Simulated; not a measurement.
# NbRu

```
CELL_PARAMETERS angstrom
3.18400 0.00000 0.00000
0.00000 3.18400 0.00000
0.00000 0.00000 3.18400
ATOMIC_POSITIONS crystal
Nb 0.00000 0.00000 0.00000
Ru 0.50000 0.50000 0.50000
```

Atom numbers follow the list: Nb1, Ru2.

The cell is COD entry 1523398, as deposited and not checked against the literature; nothing was relaxed.

Spin polarisation is left out, and whether a magnetic state lies lower isn't shown here.

All numbers are computed: DFT, PBE, all-electron LAPW, scalar-relativistic; DFT, PBE, PAW with the program's default frozen-core files, scalar-relativistic.

For LAPW: a Γ-centred 11×11×11 k mesh, Fermi–Dirac smearing of 0.03 eV, basis error target 0.25 meV/atom, no spin polarisation. PAW takes a cutoff of 420 eV at this cell. The runs share mesh, smearing and spin set-up. Values come from LAPW unless marked.

| Quantity | Value |
| --- | --- |
| Pressure at this cell | -2.40 GPa |
| Band gap | none: with an odd electron count and no spin polarisation the bands can't all be full, a metal in this set-up (spin order or a larger cell could open a gap) |
| Density of states at the Fermi level (0.2 eV bin) | 3.20 states/eV per cell |
| Löwdin charges (with 0.15 e of the cell spilling out of the atomic basis, so their sizes and signs hang on that basis) | Nb1 0.14, Ru2 0.02 e |
| Bader charges (from the PAW run) | Nb1 +1.03, Ru2 -1.03 e |
| Volume per atom | 16.14 Å³ |

Of two timed runs behind this (inputs of 2 atoms), the shorter needed 15 s of wall time and the longer 25 s, on one thread (processor not recorded). The program was a development build.
